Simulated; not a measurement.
SrCl2: the effect of functional

SrCl2:

```
CELL_PARAMETERS angstrom
0.00000 3.53425 3.53425
3.53425 0.00000 3.53425
3.53425 3.53425 0.00000
ATOMIC_POSITIONS crystal
Sr 0.00000 0.00000 0.00000
Cl 0.75000 0.75000 0.75000
Cl 0.25000 0.25000 0.25000
```

The cell isn't the ideal one: volume scaled by 1.04.

Alike in all runs:

| Item | Value |
| --- | --- |
| Program | unnamed code |
| Task | single point |
| Potentials or basis | all-electron LAPW, scalar-relativistic |
| Basis error allowed | 0.002 eV/atom |
| k mesh | 7 × 7 × 7 |
| Occupations | fermi-dirac, width 0.05 eV |
| Spin | no spin polarisation |

```tsv
functional	cutoff	gap on the mesh (eV)	pressure (GPa)
LDA	139 eV (chosen from the basis error)	4.77	-3.9
PBEsol	139 eV (chosen from the basis error)	5.03	-2.2
r2SCAN	140 eV (chosen from the basis error)	?	?
```

Task: What does the run with functional r2SCAN give?

Result: gap on the mesh 5.85 eV; pressure -1.1 GPa.

Caveats: an odd mesh through Γ misses points on the zone boundary, where band edges often lie.

Wall times with 3 atoms in the input: LDA single point, 3.2 s; PBEsol single point, 3.3 s; r2SCAN single point, 4.3 s. They ran on 2 threads of Intel Xeon Platinum 8259CL (Skylake/Cascade Lake). This isn't a like-for-like benchmark. The hosts were shared, and the program was a development build.
